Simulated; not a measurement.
Input of a run:

The input input.yaml:

```yaml
crystal:
  lattice:
    - [3.7882997899, 0.0, 0.0]
    - [-1.8941498949, 3.2807638552, 0.0]
    - [0.0, 0.0, 5.82083711]
  atoms:
    - { symbol: Eu, position: [0.3333333333, 0.6666666667, 0.24244409], spin: 5.3, spin_axis: [2.502, 2.33, -4.05] }
    - { symbol: Eu, position: [0.6666666667, 0.3333333333, 0.75755591], spin: 0.77, spin_axis: [0.692, 0.286, -0.179] }
    - { symbol: O, position: [0.3333333333, 0.6666666667, 0.65110357] }
    - { symbol: O, position: [0.6666666667, 0.3333333333, 0.34889643] }
    - { symbol: O, position: [0.0, 0.0, 0.0] }
hamiltonian:
  xc: pbesol
  pseudopotentials: { kind: paw }
magnetization:
  noncollinear: true
  spin_orbit: false
kpoints:
  mp_grid: { grid: [6, 6, 4] }
scf:
  occupations: { method: fermi_dirac, width: 0.05 }
output:
  forces: true
  stress: true
  eigenvalues: true
```

Potentials or basis: built-in PAW.

Command:

```console
$ dft run input.yaml --threads 2 --pin off --max-ram 5632MiB --backend cpu --events-out ev --progress --plain --runs-dir out
```

Problem. What does it give for the largest force?

Solution. 0.267 eV/Å.

Problem. What does it give for the net moment?

Solution. 12.00 μB per cell.

Problem. What does it give for the band gap on the k mesh?

Solution. None (metal or under the smearing width).

Problem. Estimate the absolute moment.

Solution. 13.01 μB per cell.

Forces on the atoms (eV/Å):
```
Eu   0.000  0.000  0.267
Eu   0.000  0.000 -0.267
O    0.000  0.000 -0.025
O    0.000  0.000  0.025
O    0.000  0.000  0.000
```

Caveat: spin-orbit coupling is left out, which moves the levels of the heavy elements; without U or exact exchange the f levels are misplaced, which can close gaps and shift moments and volumes; the PAW data sets come from PBE, with cores solved anew for the run's functional, which leaves a small shift of forces and pressure; the starting moments weren't kept. With open d or f shells a metallic result of PBEsol can be an artefact of self-interaction; +U or a hybrid may open a gap.

The PBEsol single point behind this (5 atoms in its input) took 83 s of wall time on 2 threads of Arm Neoverse V2, with a peak memory of 0.59 GiB. The host was shared, so the time is rough. The program was a development build.
